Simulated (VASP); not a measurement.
Input of a VASP 6.6.1 run:

Contents of INCAR:

```
SYSTEM = LiPd
  PREC = Accurate
  ENCUT = 520
  EDIFF = 1E-6
  ISMEAR = -1
  SIGMA = 0.05
  LREAL = .False.
  LASPH = .True.
  NELM = 60
  ALGO = Normal
  ISIF = 2
  LWAVE = .False.
  LCHARG = .False.
  GGA = PE
  NBANDS = 14
```

File KPOINTS:

```
Automatic mesh
0
Gamma
  15 15 9
  0 0 0
```

The input POSCAR:

```
LiPd
1.0
    2.7387049573      0.0000000000      0.0000000000
   -1.3693524786      2.3717880665      0.0000000000
    0.0000000000      0.0000000000      4.0507206005
Li Pd
1 1
Direct
    0.0000000000      0.0000000000      0.0000000000
    0.3333333333      0.6666666667      0.5000000000
```

Potentials or basis: VASP PAW PBE potentials, release 64 (Li_sv, Pd).

Launch:

```sh
$ cat potpaw_PBE.64/Li_sv/POTCAR potpaw_PBE.64/Pd/POTCAR > POTCAR
$ mpirun -np 1 vasp_std > vasp.out
```

Task: Predict the band gap on the k mesh.

Result: None (metal or under the smearing width).

Cost: the PBE single point behind this (2 atoms in its input) took 32 s of wall time on one MPI rank of AMD EPYC 7R13 (Zen 3). The host was shared with other jobs.
